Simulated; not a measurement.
The system is CsBr.

```
CELL_PARAMETERS angstrom
4.32562 0.00000 0.00000
0.00000 4.32562 0.00000
0.00000 0.00000 4.32562
ATOMIC_POSITIONS crystal
Cs 0.00000 0.00000 0.00000
Br 0.50000 0.50000 0.50000
```

The cell comes from a database or a generator and needn't be the stable form of this composition.

Base run:

| Property | Result |
| --- | --- |
| Program | unnamed code |
| Functional | LDA |
| Potentials or basis | all-electron LAPW, scalar-relativistic |
| Cutoff | 100 eV (chosen from the basis error) |
| Basis error allowed | 0.001 eV/atom |
| k mesh | 6 × 6 × 6 |
| Occupations | gaussian, width 0.1 eV |
| Spin | no spin polarisation |

Its results: band gap on the k mesh 4.03 eV, indirect (least direct gap 4.04 eV); pressure -2.0 GPa.

Problem. The run is repeated on the same cell with these changes: functional from LDA to PBE; occupations from gaussian, width 0.1 eV to gaussian, width 0.02 eV. What comes out?

Solution. Band gap on the k mesh 4.42 eV, indirect (least direct gap 4.43 eV); pressure 0.6 GPa.

Caveats: spin-orbit coupling is left out, which moves the levels of the heavy elements.

Wall-clock times with 2 atoms in the input: LDA single point, 3.9 s; PBE single point, 4.6 s. They ran on one thread of Intel Xeon at 2.7 GHz. This isn't a like-for-like benchmark. The hosts were shared, and the program was a development build.
